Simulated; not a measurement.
# Two states of VPbO3

```
CELL_PARAMETERS angstrom
3.81535 0.00000 0.00000
0.00000 7.63071 0.00000
0.00000 0.00000 4.66464
ATOMIC_POSITIONS crystal
Pb 0.00000 0.00000 0.00000
Pb 0.00000 0.50000 0.00000
V 0.50000 0.25000 0.56770
V 0.50000 0.75000 0.56770
O 0.50000 0.25000 0.20870
O 0.50000 0.75000 0.20870
O 0.50000 0.00000 0.69190
O 0.50000 0.50000 0.69190
O 0.00000 0.25000 0.69190
O 0.00000 0.75000 0.69190
```

Single point with r2SCAN. Cutoff 500 eV, PAW datasets, 5×3×4 Γ-centred k mesh, cold filling (width 0.0662 eV).

State A: V3 up, V4 up (collinear spin). State B: V3 up, V4 down (collinear spin).

Question: Compare the two self-consistent states.

Answer: State B is lower by 1.9 meV an atom at zero smearing.

```tsv
state	free energy (meV/atom)	largest moment in a small sphere (μB)	net moment (μB/cell)	gap on mesh (eV)	pressure (GPa)	largest force (eV/Å)
A	1.9	0.73	2.00	0.57	-1.9	1.12
B	0.0	0.72	0.00	0.91	-2.0	1.14
```

Origin: a database entry at a rescaled volume. Caveats: no spin-orbit coupling, which can shift this gap by tenths of an eV; an odd or shifted mesh can miss the band edges, so this level's true gap may be smaller.

Cost: of two timed runs behind this (inputs of 10 atoms), the shorter needed 27 s of wall time and the longer 86 s, on 2 threads (processor not recorded). The program was a development build.
